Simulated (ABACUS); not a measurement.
# HCl under changes of volume

One of the cells (19.207 Å³/atom); the others are scaled copies at fixed shape and fractional positions:

```
Cl H
1.0
     0.00000    2.67500    2.85500
     2.51500    0.00000    2.85500
     2.51500    2.67500    0.00000
Cl H
1 1
Cartesian
  2.5150 2.6750 2.8550
  0.0000 0.0000 0.0000
```

| Quantity | Value |
| --- | --- |
| Program | ABACUS 3.10.1 |
| Functional | PBE |
| Potentials or basis | PseudoDojo NC SR 0.4.1 PBE standard |
| Cutoff | 993 eV |
| Density cutoff | 3973 eV |
| Basis | plane waves |
| k mesh | 9 × 9 × 9 |
| Occupations | fermi-dirac, width 0.05 eV |
| Spin | no spin polarisation |

```csv
volume (Å³/atom),energy over the lowest point (meV/atom),pressure (GPa)
18.055,0.00,-9.3
18.439,22.26,-9.3
18.823,44.46,-9.3
19.207,66.57,-9.2
19.592,88.55,-9.1
19.976,?,?
20.360,131.96,-9.0
```

What does the run at 19.976 Å³/atom give?

Energy over the lowest point 110.35 meV/atom; pressure -9.1 GPa.

Worked out: A Birch-Murnaghan fit of order 3 (a polynomial in V^(-2/3)) to the other rows has no minimum within the range. It gives 110.35 meV/atom at 19.976 Å³/atom, against the run's 110.35, and -dE/dV = -9.1 GPa, against -9.1.

Energies are extrapolated to zero smearing.

Timing: 7 timed runs behind this (PBE equation of state; inputs of 2 atoms) took 9.9 to 12 s of wall time each (median 11 s), on 4 MPI ranks of Intel Xeon 6975P-C (Granite Rapids). Launch command: `OMP_NUM_THREADS=1 mpirun -np 4 abacus > log`. The hosts were shared with other jobs, which can slow a run.
